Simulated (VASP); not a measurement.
A run of VASP 6.6.1 is set up as follows.

INCAR

```
ALGO     = Normal         # electronic algorithm
EDIFF    = 1E-6           # SCF threshold, eV
ENCUT    = 520            # plane-wave cutoff, eV
GGA      = PS             # functional
ISIF     = 2              # what is computed and relaxed
ISMEAR   = 0              # smearing method
LASPH    = T              # aspherical terms in the spheres
LCHARG   = F              # write CHGCAR
LREAL    = F              # projectors in reciprocal space
LWAVE    = F              # write WAVECAR
NBANDS   = 20             # bands
NELM     = 100            # most SCF steps
PREC     = Accurate       # precision mode
SIGMA    = 0.01           # smearing width, eV
```

File KPOINTS:

```
k-points
0
Gamma
  6 6 4
```

File POSCAR:

```
CaH2O2
1.0
    3.5568099252      0.0000000000      0.0000000000
   -1.7784049626      3.0802875790      0.0000000000
    0.0000000000      0.0000000000      4.8669527842
Ca H O
1 2 2
Direct
    0.0000000000      0.0000000000      0.0000000000
    0.3333333333      0.6666666667      0.5715000000
    0.6666666667      0.3333333333      0.4285000000
    0.3333333333      0.6666666667      0.7659000000
    0.6666666667      0.3333333333      0.2341000000
```

Potentials or basis: VASP PAW PBE potentials, release 64 (Ca_sv, H, O).

Launch:

```sh
$ cat potpaw_PBE.64/Ca_sv/POTCAR potpaw_PBE.64/H/POTCAR potpaw_PBE.64/O/POTCAR > POTCAR
$ mpirun -np 1 vasp_std > vasp.out
```

(1) Estimate the largest force.

(2) Predict the pressure.

(3) Predict the band gap on the k mesh.

Results:

(1) 1.665 eV/Å.

(2) 3.3 GPa.

(3) 4.18 eV, direct.

Caveat: the PAW data sets were made with another functional, which shifts forces and pressure a little.

The PBEsol single point behind this (5 atoms in its input) took 24 s of wall time on one MPI rank of Intel Xeon Platinum 8259CL (Skylake/Cascade Lake). The host was shared with other jobs, which can slow a run.
